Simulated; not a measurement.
ZrSeS:

```
Zr Se S
1.0
     3.75002    0.00000    0.00000
    -1.87501    3.24762    0.00000
     0.00000    0.00000    6.23482
Zr Se S
1 1 1
Direct
  0.00000 0.00000 0.01251
  0.66667 0.33333 0.75338
  0.33333 0.66667 0.23411
```

The cell comes from a database or a generator and needn't be the stable form of this composition.

Base run:

* Program: an electronic-structure code
* Functional: PBEsol
* Potentials or basis: all-electron LAPW, scalar-relativistic
* Cutoff: 213 eV
* Density cutoff: 850 eV
* Basis error allowed: 0.002 eV/atom
* k mesh: 8 × 8 × 5
* Occupations: fermi-dirac, width 0.05 eV
* Spin: no spin polarisation
* Hubbard terms: Zr d U = 2 eV

Its results: band gap on the k mesh 0.93 eV, indirect (least direct gap 1.52 eV); pressure -0.8 GPa; largest force 0.038 eV/Å.

Q: After a change of settings the same cell gave: band gap on the k mesh 1.80 eV, indirect (least direct gap 2.44 eV); pressure 3.0 GPa; largest force 0.310 eV/Å. Which change was it?
A. functional from PBEsol to LDA; hubbard terms from Zr d U = 2 eV to none
B. functional from PBEsol to r2SCAN; hubbard terms from Zr d U = 2 eV to none
C. potentials or basis from all-electron LAPW, scalar-relativistic to all-electron LAPW, non-relativistic; hubbard terms from Zr d U = 2 eV to none
D. hubbard terms from Zr d U = 2 eV to Zr d U = 6 eV

A: D.

Caveats: U is the effective U less J, on atomic orbitals that reach past the spheres; an odd mesh through Γ misses points on the zone boundary, where band edges often lie; this functional lacks dispersion, which binds the layers, so the pressure and a relaxed spacing across them are unreliable.

Not every run made on this cell is shown here.

Run times: 11 timed runs behind this (inputs of 3 atoms) needed 15 to 29 s of wall time each (median 20 s), on 2 threads of various Arm Neoverse and Intel Xeon processors. Of these: LDA band structure, 15 s; PBEsol band structure (4 runs), 16 to 19 s each; PBEsol single point, 20 s; r2SCAN band structure, 23 s. The times give a sense of scale, and aren't a controlled comparison. The hosts were shared, and the program was a development build.
